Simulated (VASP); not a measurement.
# K in VASP: further runs

The runs below take K through relaxation of the atoms, with RPBE+D3(BJ), RPBE+D4, RPBE, revPBE.

All numbers are computed with VASP 6.6.1; they aren't measurements. Logs are shortened: lines on timing, memory, paths and dates and some standing lists are left out, and cuts for length are marked.

## Step 1: The slab as given

The cell holds a slab with vacuum, 4 atoms: a = 4.797 Å, b = 4.797 Å, c = 25.176 Å, α = 90.00°, β = 90.00°, γ = 90.00°.

The slab is cut from a database's or a generator's crystal, which needn't be the stable form of the element.

## Step 2: Relaxation of the atoms, RPBE+D3(BJ)

INCAR reads:

```
PREC     = Accurate       # precision mode
ENCUT    = 520            # plane-wave cutoff, eV
EDIFF    = 1E-6           # SCF threshold, eV
ISMEAR   = -1             # smearing method
SIGMA    = 0.05           # smearing width, eV
LREAL    = False          # projectors in reciprocal space
LASPH    = True           # aspherical terms in the spheres
NELM     = 100            # most SCF steps
ALGO     = Normal         # electronic algorithm
ISIF     = 2              # what is computed and relaxed
LWAVE    = False          # write WAVECAR
LCHARG   = False          # write CHGCAR
LDIPOL   = True         
IDIPOL   = 3            
DIPOL    = 0.5 0.5 0.500
GGA      = RP             # functional
IVDW     = 12             # dispersion correction
IBRION   = 2              # ionic algorithm
NSW      = 60             # ionic steps
EDIFFG   = -0.02          # ionic threshold
```

KPOINTS reads:

```
Automatic mesh
0
Gamma
  5 5 1
```

POSCAR reads:

```
K
1.0
    4.7968325411      0.0000000000      0.0000000000
    0.0000000000      4.7968325411      0.0000000000
    0.0000000000      0.0000000000     25.1756184540
K
4
Selective dynamics
Direct
    0.5000000000      0.5000000000      0.2979072794  F F F
    0.0000000000      0.0000000000      0.4326357598  F F F
    0.5000000000      0.5000000000      0.5673642402  T T T
    0.0000000000      0.0000000000      0.7020927206  T T T
```

Potentials or basis: VASP PAW PBE potentials, release 64 (K_sv).

The run is started by

```console
$ cat potpaw_PBE.64/K_sv/POTCAR > POTCAR
$ mpirun -np 1 vasp_std > vasp.out
```

OUTCAR:

```text
PREC = Accurate
   ENCUT = 520
   EDIFF = 1E-6
   ISMEAR = -1
   LREAL = False
   LASPH = True
   NELM = 100
   ISIF = 2
   GGA = RP
   IVDW = 12
   IBRION = 2
   NSW = 60
   EDIFFG = -0.02
 IVDW          = 12

 ion  position               nearest neighbor table
   1  0.500  0.500  0.298-
   2  0.000  0.000  0.433-
   3  0.500  0.500  0.567-
   4  0.000  0.000  0.702-

  LATTYP: Found a simple tetragonal cell.
 ALAT       =     4.7968325411
 C/A-ratio  =     5.2483838529

  Lattice vectors:

 A1 = (   4.7968325411,   0.0000000000,   0.0000000000)
 A2 = (   0.0000000000,   4.7968325411,   0.0000000000)
 A3 = (   0.0000000000,   0.0000000000,  25.1756184540)

Analysis of symmetry for initial positions (statically):
=====================================================================
 Subroutine PRICEL returns:
 Original cell was already a primitive cell.

 Routine SETGRP: Setting up the symmetry group for a
 simple tetragonal supercell.

 Subroutine GETGRP returns: Found 16 space group operations
 (whereof  8 operations were pure point group operations)
 out of a pool of 16 trial point group operations.

The static configuration has the point symmetry C_4v.
 The point group associated with its full space group is D_4h.

Analysis of symmetry for dynamics (positions and initial velocities):
=====================================================================
 Subroutine PRICEL returns:
 Original cell was already a primitive cell.

 Routine SETGRP: Setting up the symmetry group for a
 simple tetragonal supercell.

 Subroutine GETGRP returns: Found 16 space group operations
 (whereof  8 operations were pure point group operations)
 out of a pool of 16 trial point group operations.

The dynamic configuration has the point symmetry C_4v.
 The point group associated with its full space group is D_4h.

Analysis of constrained symmetry for selective dynamics:
=====================================================================
 Subroutine PRICEL returns:
 Original cell was already a primitive cell.

 Routine SETGRP: Setting up the symmetry group for a
 simple tetragonal supercell.

 Subroutine GETGRP returns: Found  8 space group operations
 (whereof  8 operations were pure point group operations)
 out of a pool of 16 trial point group operations.

The constrained configuration has the point symmetry C_4v.

 Subroutine INISYM returns: Found  8 space group operations
 (whereof  8 operations are pure point group operations),
[... 110 lines left out ...]
   LEPSILON=     F    determine dielectric tensor
   LRPA    =     F    only Hartree local field effects (RPA)
 conjugate gradient relaxation of ions
 non-spin polarized calculation
  energy-cutoff  :      520.00
  volume of cell :      579.28
 maximum number of plane-waves:     15672
 NGX is ok and might be reduce to    36
   NGX = 17   NGY = 17   NGZ = 93

--------------------------------------- Ionic step        1  -------------------------------------------

 number of electron      35.9999998 magnetization

 Free energy of the ion-electron system (eV)
  ---------------------------------------------------
  ext. energy  EPLUGINS =         0.00000000
  ---------------------------------------------------
  free energy    TOTEN  =        -3.55097992 eV

  energy without entropy =       -3.53272137  energy(sigma->0) =       -3.54185065

------------------------ aborting loop because EDIFF is reached ----------------------------------------

 Edisp (eV)   -0.98206

 E8    (eV) :    -0.6355
[... 111 lines left out ...]
  FREE ENERGIE OF THE ION-ELECTRON SYSTEM (eV)
  ---------------------------------------------------
  free  energy   TOTEN  =        -4.5401333870 eV

  energy  without entropy=       -4.5221318685  energy(sigma->0) =       -4.53113263

[... ionic steps 4 to 15 ...]

--------------------------------------- Ionic step       16  -------------------------------------------

 number of electron      35.9999999 magnetization

------------------------ aborting loop because EDIFF is reached ----------------------------------------
[... 31 lines left out ...]
  FREE ENERGIE OF THE ION-ELECTRON SYSTEM (eV)
  ---------------------------------------------------
  free  energy   TOTEN  =        -4.8463952178 eV

  energy  without entropy=       -4.8015861315  energy(sigma->0) =       -4.82399067

 dipolmoment           0.000000      0.000000     -0.003874 electrons x Angstroem

--------------------------------------- Ionic step       17  -------------------------------------------

 number of electron      35.9999997 magnetization

------------------------ aborting loop because EDIFF is reached ----------------------------------------
[... 37 lines left out ...]
--------------------------------------- Ionic step       18  -------------------------------------------

 number of electron      35.9999998 magnetization

 dipolmoment           0.000000      0.000000      0.001811 electrons x Angstroem

 Free energy of the ion-electron system (eV)
  ---------------------------------------------------
  ext. energy  EPLUGINS =         0.00000000
  ---------------------------------------------------
  free energy    TOTEN  =        -2.75736317 eV

  energy without entropy =       -2.71445546  energy(sigma->0) =       -2.73590932

 E-fermi :  -1.0846     XC(G=0):  -3.1068

 val. band max:       -1.1235190429   @ k =   0.4000   0.2000   0.0000
 cond. band min:      -1.0516478293   @ k =   0.4000   0.0000   0.0000
 fundamental gap:      0.0718712135
 Fermi energy:        -1.0845971132

 k-point     1 :       0.0000    0.0000    0.0000
  band No.  band energies     occupation
      1     -33.4833      2.00000
      2     -33.4686      2.00000
      3     -33.3840      2.00000
      4     -33.3458      2.00000
      5     -16.9689      2.00000
      6     -16.9321      2.00000
[... 139 lines left out ...]
     21       0.3074      0.00000
     22       0.4511      0.00000

------------------------ aborting loop because EDIFF is reached ----------------------------------------

 vacuum level on the upper side and lower side of the slab       (xc-potential included)        -0.261        -0.328

 Edisp (eV)   -2.11206

 E8    (eV) :    -1.5065

  FORCE on cell =-STRESS in cart. coord.  units (eV):
  Direction    XX          YY          ZZ          XY          YZ          ZX
  --------------------------------------------------------------------------------------
  -------------------------------------------------------------------------------------
  Total      -1.77470    -1.77470    -0.84320     0.00000    -0.00000    -0.00000
  in kB      -4.90848    -4.90848    -2.33213     0.00000    -0.00000    -0.00000
  external pressure =       -4.05 kB  Pullay stress =        0.00 kB
[... 19 lines left out ...]
  FREE ENERGIE OF THE ION-ELECTRON SYSTEM (eV)
  ---------------------------------------------------
  free  energy   TOTEN  =        -4.8694230322 eV

  energy  without entropy=       -4.8265153287  energy(sigma->0) =       -4.84796918

 reached required accuracy - stopping structural energy minimisation

 vacuum level on the upper side and lower side of the slab         0.978         0.907
```

It took 31 min on 1 thread of Intel Xeon Platinum 8259CL at 2.50GHz (Skylake/Cascade Lake), shared host; peak memory 0.59 GiB.

Results:

```
Free energy                : -4.8694 eV
Energy gained by relaxing  : 84.1 meV/atom
Ionic steps                : 18
Band gap on the k mesh     : none (metal or under the smearing width)
Dispersion energy per atom : -0.528 eV
```

The path:
| step | energy change (eV) | largest force (eV/Å) | pressure (GPa) |
| --- | --- | --- | --- |
| 1 | 0.0000 | 0.1899 | -0.62 |
| 2 | -0.0018 | 0.1897 | -0.62 |
| 3 | -0.0071 | 0.1900 | -0.62 |
| 4 | -0.0174 | 0.1897 | -0.62 |
| 5 | -0.0368 | 0.1902 | -0.61 |
| 6 | -0.0694 | 0.1901 | -0.60 |
| 7 | -0.1019 | 0.1890 | -0.56 |
| 8 | -0.1204 | 0.1885 | -0.56 |
| 9 | -0.1737 | 0.1883 | -0.55 |
| 10 | -0.2699 | 0.2041 | -0.52 |
| 11 | -0.2797 | 0.4912 | -0.27 |
| 12 | -0.3188 | 0.2260 | -0.48 |
| 13 | -0.3300 | 0.2856 | -0.39 |
| 14 | -0.3322 | 0.2412 | -0.43 |
| 15 | -0.3324 | 0.2431 | -0.42 |
| 16 | -0.3134 | 0.3675 | -0.32 |
| 17 | -0.3353 | 0.2651 | -0.39 |
| 18 | -0.3364 | 0.2389 | -0.40 |

Final structure:
```cif
data_structure
_symmetry_space_group_name_H-M 'P 1'
_symmetry_Int_Tables_number 1
_cell_length_a 4.7968
_cell_length_b 4.7968
_cell_length_c 25.1756
_cell_angle_alpha 90.000
_cell_angle_beta 90.000
_cell_angle_gamma 90.000
_cell_volume 579.28
loop_
_atom_site_label
_atom_site_type_symbol
_atom_site_fract_x
_atom_site_fract_y
_atom_site_fract_z
_atom_site_occupancy
K1 K 0.50000 0.50000 0.29791 1
K2 K 0.00000 0.00000 0.43264 1
K3 K 0.50000 0.50000 0.50112 1
K4 K 0.00000 0.00000 0.58877 1
```

Caveat: the PAW data sets were made with another functional, which shifts forces and pressure a little.

## Step 3: Relaxation of the atoms, RPBE+D4

INCAR, as its differences from that of step 2:

```diff
@@ -16,3 +16,3 @@
 GGA      = RP             # functional
-IVDW     = 12             # dispersion correction
+IVDW     = 13             # dispersion correction
 IBRION   = 2              # ionic algorithm
```

KPOINTS is that of step 2.

POSCAR is that of step 2.

Potentials or basis: VASP PAW PBE potentials, release 64 (K_sv).

The run is started by

```console
$ cat potpaw_PBE.64/K_sv/POTCAR > POTCAR
$ mpirun -np 1 vasp_std > vasp.out
```

Wall time 5.3 min (1 thread of Intel Xeon Platinum 8259CL at 2.50GHz (Skylake/Cascade Lake), shared host); peak memory 0.58 GiB.

The run converged. Its results:

```yaml
Free_energy: -3.8787 eV
Energy_gained_by_relaxing: 0.4 meV/atom
Ionic_steps: 5
Band_gap_on_the_k_mesh: none (metal or under the smearing width)
Dispersion_energy_per_atom: -0.082 eV
```

Step by step:
```csv
step,energy change (eV),largest force (eV/Å),pressure (GPa)
1,0.0000,0.0366,-0.12
2,-0.0001,0.0366,-0.12
3,-0.0004,0.0349,-0.12
4,-0.0010,0.0332,-0.12
5,-0.0017,0.0330,-0.11
```

Final structure:
```xyz
4
Lattice="4.7968 0.0000 0.0000 0.0000 4.7968 0.0000 0.0000 0.0000 25.1756" Properties=species:S:1:pos:R:3 pbc="T T T"
K     2.3984    2.3984    7.5000
K     0.0000    0.0000   10.8919
K     2.3984    2.3984   14.3226
K     0.0000    0.0000   17.6409
```

Levels at points of the mesh, in eV from the Fermi level:
```
           k point  band 15  band 16  band 17  band 18  band 19  band 20  band 21  band 22
(0.00, 0.00, 0.00)   -15.68   -15.68    -1.90    -1.45    -0.76     0.08     0.93     1.50
```

Caveat: the PAW data sets were made with another functional, which shifts forces and pressure a little.

[end of part 1 of 2]
